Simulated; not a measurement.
**TiC (Fm-3m): PBEsol against LDA and r²SCAN**

```xyz
2
Lattice="0.0000 2.1467 2.1467 2.1467 0.0000 2.1467 2.1467 2.1467 0.0000" Properties=species:S:1:pos:R:3 pbc="T T T"
Ti    0.0000    0.0000    0.0000
C     2.1467    2.1467    2.1467
```

This cell (9.89 Å³ an atom) was relaxed by PAW under PBEsol, and each functional gets its own cell relaxed so. Quantity: elastic moduli (Hill averages, relaxed ions; θ_D from sound speeds over directions).

Runs: (1) PBEsol, all-electron LAPW, scalar-relativistic; k mesh 18×18×18, strains of ±0.005, Fermi-Dirac smearing of 0.080 eV, basis error target 0.5 meV/atom. (2) LDA, all-electron LAPW, scalar-relativistic; k mesh 18×18×18, strains of ±0.008, Fermi-Dirac smearing of 0.100 eV, basis error target 1 meV/atom. (3) r²SCAN, all-electron LAPW, scalar-relativistic; k mesh 16×16×16, strains of ±0.003, Fermi-Dirac smearing of 0.100 eV, basis error target 1 meV/atom.

Under PBEsol: B = 268 GPa, G = 188 GPa, C11 = 555 GPa, C44 = 172 GPa, ν = 0.215, θ_D = 937 K.

**Question.** Which way does LDA move the volume, and by how much?

**Answer.** a = 4.261 Å, 9.67 Å³ an atom: 2.3 % smaller.

**Question.** What does LDA give for these quantities?

**Answer.** 

| quantity | PBEsol | LDA | change |
| --- | --- | --- | --- |
| B | 268 GPa | 283 GPa | +6 % |
| G | 188 GPa | 197 GPa | +5 % |
| C11 | 555 GPa | 591 GPa | +6 % |
| C44 | 172 GPa | 178 GPa | +4 % |
| ν | 0.215 | 0.217 | under 1 % |
| θ_D | 937 K | 956 K | +2 % |

**Question.** Which way does r²SCAN move the volume, and by how much?

**Answer.** a = 4.328 Å, 10.13 Å³ an atom: 2.4 % larger.

**Question.** What does r²SCAN give for these quantities?

**Answer.** 

```tsv
quantity	PBEsol	r²SCAN	change
B	268 GPa	262 GPa	-2 %
G	188 GPa	191 GPa	+2 %
C11	555 GPa	528 GPa	-5 %
C44	172 GPa	186 GPa	+9 %
ν	0.215	0.207	-4 %
θ_D	937 K	949 K	+1 %
```

Caveats: responses of metals move with mesh and smearing.

Wall-clock times with 2 atoms in the input: r2SCAN elastic-constant run, 4 min on one thread of Arm Neoverse V1; LDA elastic-constant run, 4.5 min on one thread of Intel Xeon Platinum 8259CL (Skylake/Cascade Lake); PBEsol elastic-constant run, 5.5 min on one thread of Arm Neoverse V1. Launch command: `dft run input.yaml --threads 1 --pin off --max-ram 2560MiB --backend cpu --events-out ev --progress --plain --runs-dir out`. Each time covers all that its run computed. The hosts were shared, so the times are rough. The program was a development build.
